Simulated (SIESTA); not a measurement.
TiMo:

```
Mo Ti
1.0
     1.59357   -2.36042    0.00000
     1.59357    2.36042    0.00000
     0.00000    0.00000    4.25072
Mo Ti
1 1
Direct
  0.00000 0.00000 0.00000
  0.50000 0.50000 0.50000
```

The cell comes from a database or a generator and needn't be the stable form of this composition.

| Item | Value |
| --- | --- |
| Program | SIESTA 5.4.2 |
| Task | single point |
| Functional | PBEsol |
| Potentials or basis | PseudoDojo 0.4 standard (PBEsol files) |
| Basis | DZP (energy shift 0.003 Ry; two zetas on semicore shells) |
| Grid cutoff | 800 Ry |
| Energy shift | 0.003 Ry |
| k mesh | 10 × 10 × 6 |
| Occupations | fermi-dirac, width 0.05 eV |
| Spin | no spin polarisation |

On this cell: pressure -5.2 GPa; largest force under 0.003 eV/Å; band gap on the k mesh none (metal or under the smearing width).

The same run follows on a disturbed copy (atoms moved at random, drawn with an rms of 0.05 Å):

```xyz
2
Lattice="1.5936 -2.3604 0.0000 1.5936 2.3604 0.0000 0.0000 0.0000 4.2507" Properties=species:S:1:pos:R:3 pbc="T T T"
Mo    0.0211   -0.0085    0.0239
Ti    1.5814   -0.0215    2.1206
```

Question: What changes?

Answer: The energy (extrapolated to zero smearing) moves by +3.3 meV/atom; pressure -5.1 GPa; largest force 0.295 eV/Å; band gap on the k mesh none (metal or under the smearing width).

Forces on the atoms (eV/Å):
```
Mo  -0.221 -0.043 -0.191
Ti   0.221  0.041  0.191
```

Stress tensor (GPa, compression positive):
```
-4.90 -0.03  0.04
-0.03 -6.56  0.02
 0.04  0.02 -3.85
```

Caveats: the basis of atomic orbitals isn't converged, which shifts pressures, moduli and gaps.

Of two timed runs behind this (PBEsol single point; inputs of 2 atoms), the shorter took 4 min of wall time and the longer 4.1 min, on one thread of Arm Neoverse N1. Launch command of the longer: `siesta < TiMo.fdf > TiMo.out 2>&1`. The hosts were shared with other jobs, which can slow a run.
